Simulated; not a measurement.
BiO:

```
Bi O
1.0
     1.99990    1.15464    3.12233
    -1.99990    1.15464    3.12233
     0.00000   -2.30928    3.12233
Bi O
1 1
Direct
  0.00727 0.00727 0.00727
  0.26773 0.26773 0.26773
```

The cell comes from a database or a generator and needn't be the stable form of this composition.

- Program: an electronic-structure code
- Task: single point
- Functional: PBE
- Potentials or basis: all-electron LAPW, scalar-relativistic
- Cutoff: 295 eV (chosen from the basis error)
- Basis error allowed: 0.001 eV/atom
- k mesh: 8 × 8 × 8
- Occupations: fermi-dirac, width 0.05 eV
- Spin: no spin polarisation

On this cell: pressure 0.4 GPa; largest force 0.014 eV/Å; band gap on the k mesh none (metal or under the smearing width).

The same run follows on a disturbed copy (atoms moved at random, drawn with an rms of 0.05 Å):

```
Bi O
1.0
     1.99990    1.15464    3.12233
    -1.99990    1.15464    3.12233
     0.00000   -2.30928    3.12233
Bi O
1 1
Cartesian
  -0.0013 0.0391 0.0697
  -0.0070 0.0260 2.5095
```

Q: What changes?

A: The energy (extrapolated to zero smearing) moves by +0.1 meV/atom; pressure 0.4 GPa; largest force 0.021 eV/Å; band gap on the k mesh none (metal or under the smearing width).

Forces in eV/Å, atoms in the order of the input:
```
Bi  -0.006 -0.015  0.014
O    0.006  0.015 -0.014
```

Stress tensor (GPa, compression positive):
```
 0.36 -0.03 -0.05
-0.03  0.53 -0.11
-0.05 -0.11  0.42
```

Caveats: spin-orbit coupling is left out, which moves the levels of the heavy elements; an odd number of electrons without spin polarisation forces a metal; a magnetic or distorted state may lie lower.

Timing: of two timed runs behind this (PBE single point; inputs of 2 atoms), the shorter needed 1.7 min of wall time and the longer 5.8 min, on one thread of Intel Xeon at 2.5 GHz (Skylake/Cascade Lake). Launch command: `dft run input.yaml --threads 1 --pin off --max-ram 3072MiB --backend cpu --events-out ev --progress --plain --runs-dir out`. The hosts were shared, so the times are rough. The program was a development build.
